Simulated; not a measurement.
I: the effect of functional

Crystal: I.

```
CELL_PARAMETERS angstrom
3.63503 -2.39502 0.00000
3.63503 2.39502 0.00000
0.00000 0.00000 9.79344
ATOMIC_POSITIONS crystal
I 0.64930 0.35070 0.38440
I 0.14930 0.85070 0.11560
I 0.35070 0.64930 0.61560
I 0.85070 0.14930 0.88440
```

Alike in all runs:

```yaml
Program: an electronic-structure code
Task: band structure
Potentials_or_basis: all-electron LAPW, scalar-relativistic
Cutoff: 253 eV (chosen from the basis error)
Basis_error_allowed: 0.002 eV/atom
k_mesh: 7 × 7 × 3
Occupations: fermi-dirac, width 0.05 eV
Spin: no spin polarisation
```

One run gave: gap on the mesh 1.29 eV; pressure 0.1 GPa; largest force 0.76 eV/Å. Which functional did it use?
A. LDA
B. PBEsol
C. r2SCAN
D. PBE

B.

```tsv
functional	gap on the mesh (eV)	pressure (GPa)	largest force (eV/Å)
PBE	1.34	1.8	0.85
LDA	1.24	-0.9	0.72
PBEsol	1.29	0.1	0.76
r2SCAN	1.60	1.2	0.63
```

Caveats: spin-orbit coupling is left out, which moves the levels of the heavy elements.

A k mesh can miss the band edges.

Cost: 4 timed runs behind this (inputs of 4 atoms) needed 37 to 41 s of wall time each, on 2 threads of Intel Xeon Platinum 8259CL (Skylake/Cascade Lake). The hosts were shared with other jobs. The program was a development build.
